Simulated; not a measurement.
# NbRu: what changed settings do

The reference input for the program (plane-wave DFT with PAW):

```yaml
crystal:
  lattice:
    - [2.328933252, -1.637125, 0.0]
    - [2.328933252, 1.637125, 0.0]
    - [-0.0144865691, 0.0, 4.2370870204]
  atoms:
    - { symbol: Nb, position: [0.0, 0.0, 0.0] }
    - { symbol: Ru, position: [0.5, 0.5, 0.5] }
basis:
  ecutwfc: 420
kpoints:
  mp_grid: { grid: [6, 6, 4] }
hamiltonian:
  xc: pbe
scf:
  occupations: { method: gaussian, width: 0.1 }
output:
  forces: true
  stress: true
  eigenvalues: true
```

Command:

```bash
dft run input.yaml --threads 1 --pin off --max-ram 1331MiB --backend cpu --events-out ev --progress --plain --runs-dir out
```

The run converges in 6 SCF iterations on 47 irreducible k-points: pressure -2.11 GPa, no gap.

The inputs are trials, many of them unsound on purpose. Their numbers show the effect of the settings and aren't properties of the material. Each trial's input is given as a difference from the reference's; energies are extrapolated to zero smearing where there is one, and pressure is positive in compression.

Question: Trial 1:

```diff
 kpoints:
-  mp_grid: { grid: [6, 6, 4] }
+  mp_grid: { grid: [4, 4, 4] }
 hamiltonian:
+  hubbard:
+    sites: [{ species: Ru, l: d, u_eff: 4.4 }]
+    projectors: ortho-atomic
 scf:
+  n_extra_bands: 12
```

What happens?

Answer: The run converges in 14 SCF iterations on 24 irreducible k-points: pressure -2.34 GPa, no gap. It warns that the count of filled bands differs between k-points. Under a U the state reached may not be the lowest.

Question: Trial 2:

```diff
 hamiltonian:
-  xc: pbe
+  xc: pw92
 scf:
-  occupations: { method: gaussian, width: 0.1 }
+  occupations: { method: tetrahedron_uncorrected }
```

How does this run end?

Answer: The run converges in 7 SCF iterations on 47 irreducible k-points: pressure -13.07 GPa, no gap. It warns that the printed bands weren't solved further after the SCF.

Question: Trial 3:

```diff
 crystal:
   atoms:
-    - { symbol: Nb, position: [0.0, 0.0, 0.0] }
-    - { symbol: Ru, position: [0.5, 0.5, 0.5] }
+    - { symbol: Nb, position: [0.275, 0.583, 0.577] }
+    - { symbol: Ru, position: [0.775, 1.083, 1.077] }
 basis:
-  ecutwfc: 420
+  ecutwfc: 150
 kpoints:
-  mp_grid: { grid: [6, 6, 4] }
+  mp_grid: { grid: [2, 2, 1] }
 hamiltonian:
-  xc: pbe
+  xc: pbesol
+  dispersion: d3bj
 scf:
-  occupations: { method: gaussian, width: 0.1 }
+  occupations: { method: cold, width: "0.01 Ry" }
+  mixing:
+    algorithm: anderson
+    beta: 0.035
+    ndim: 20
+    preconditioner: local_kerker
+  initial_density: { chi_scale: 0, normalization: atom }
+  max_iter: 80
+  convergence: { dr2_threshold: "1e-9 eV" }
 output:
+  dos: { projected: true }
+temperature: 300
```

How does this run end?

Answer: The program refuses the input:

```text
Error: YAML parse error: error: line 31 column 1: unknown field `temperature`, expected one of crystal, accuracy, basis, kpoints, hamiltonian, magnetization, projection, total_charge, correlation, batch, efield, external_charges, scf, relax, neb, saddle, md, ramp, phonons, dielectric, real_time …
```

Next try, without the unknown key:

```diff
-temperature: 300
```

The run converges in 22 SCF iterations on 3 irreducible k-points: pressure -79.18 GPa (unreliable at so low a cutoff), no gap. It warns that the cutoff lies under the recommended one, 420 eV for these potentials; that the SCF threshold is loose for the stress.

Question: Trial 4:

```diff
 basis:
-  ecutwfc: 420
+  ecutwfc: "18 Ha"
 scf:
-  occupations: { method: gaussian, width: 0.1 }
+  occupations: { method: methfessel_paxton }
```

How does this run end?

Answer: The run converges in 6 SCF iterations on 47 irreducible k-points: energy 0.82 meV per atom below the reference, pressure -2.20 GPa, no gap.

Question: Trial 5:

```diff
 basis:
-  ecutwfc: 420
+  ecutwfc: "26 Ry"
+  xc_grid: 3
```

What happens?

Answer: The run converges in 6 SCF iterations on 47 irreducible k-points: energy 4.69 meV per atom above the reference, pressure -2.11 GPa, no gap. It warns that the cutoff lies under the recommended one, 420 eV for these potentials.

Question: Trial 6:

```diff
-basis:
-  ecutwfc: 420
+basis: {}
 hamiltonian:
+  pseudopotentials: { kind: nc }
```

What does the program give?

Answer: The run converges in 9 SCF iterations on 47 irreducible k-points: at 1143 eV, the cutoff that these potentials take when none is typed, pressure -2.13 GPa, no gap.

Time and hardware: 7 of the runs behind this (inputs of 2 atoms) took 1.4 to 11 s of wall time each (median 3 s), on one thread (processor not recorded). Of these: PBEsol+D3(BJ) single point, 1.4 s; PBE single point (4 runs), 3 to 11 s each; PBE+U single point, 3.6 s. This isn't a like-for-like benchmark. The program was a development build.
